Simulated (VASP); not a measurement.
Crystal: BaO.

```
Ba O
1.0
     3.81863    0.00000    0.00000
    -1.90932    3.30703    0.00000
     0.00000    0.00000    6.65420
Ba O
2 2
Direct
  0.33333 0.66667 0.25000
  0.66667 0.33333 0.75000
  0.00000 0.00000 0.50000
  0.00000 0.00000 0.00000
```

The cell comes from a database or a generator and needn't be the stable form of this composition.

```yaml
Program: VASP 6.6.1
Task: relaxation of cell and atoms
Functional: PBEsol
Potentials_or_basis: VASP PAW PBE potentials, release 64 (Ba_sv, O_s)
Cutoff: 480 eV
k_mesh: 9 × 9 × 4
Occupations: gaussian, width 0.02 eV
Spin: no spin polarisation
```

At the start: pressure -2.1 GPa; volume 21.01 Å³/atom.

Problem. How do energy, volume and symmetry change on relaxing?

Solution. Over 7 steps the energy falls by 4.1 meV/atom and the volume is 20.40 Å³/atom (-2.9 %); space group P6_3/mmc (No. 194, to 0.05 Å).

Step by step:
```tsv
step	energy change (eV)	largest force (eV/Å)	pressure (GPa)	volume (Å³)
1	0.0000	0.0000	-2.08	84.03
2	-0.0141	0.0000	0.83	80.76
3	-0.0163	0.0000	0.00	81.61
4	-0.0163	0.0000	-0.05	81.66
5	-0.0163	0.0000	-0.05	81.65
6	-0.0163	0.0000	-0.04	81.65
7	-0.0163	0.0000	0.01	81.59
```

Final structure:
```yaml
crystal:
  lattice:
    - [3.78269, 0.00000, 0.00000]
    - [-1.89135, 3.27591, 0.00000]
    - [0.00000, 0.00000, 6.58444]
  atoms:
    - { symbol: Ba, position: [0.33333, 0.66667, 0.25000] }
    - { symbol: Ba, position: [0.66667, 0.33333, 0.75000] }
    - { symbol: O, position: [0.00000, 0.00000, 0.50000] }
    - { symbol: O, position: [0.00000, 0.00000, 0.00000] }
```

Caveat: the PAW data sets were made with another functional, which shifts forces and pressure a little.

Cost: the PBEsol cell relaxation behind this (4 atoms in its input) took 4 min of wall time on one MPI rank of Intel Xeon Platinum 8259CL (Skylake/Cascade Lake). Command: `mpirun -np 1 vasp_std > vasp.out`. The host was shared with other jobs, which can slow a run.
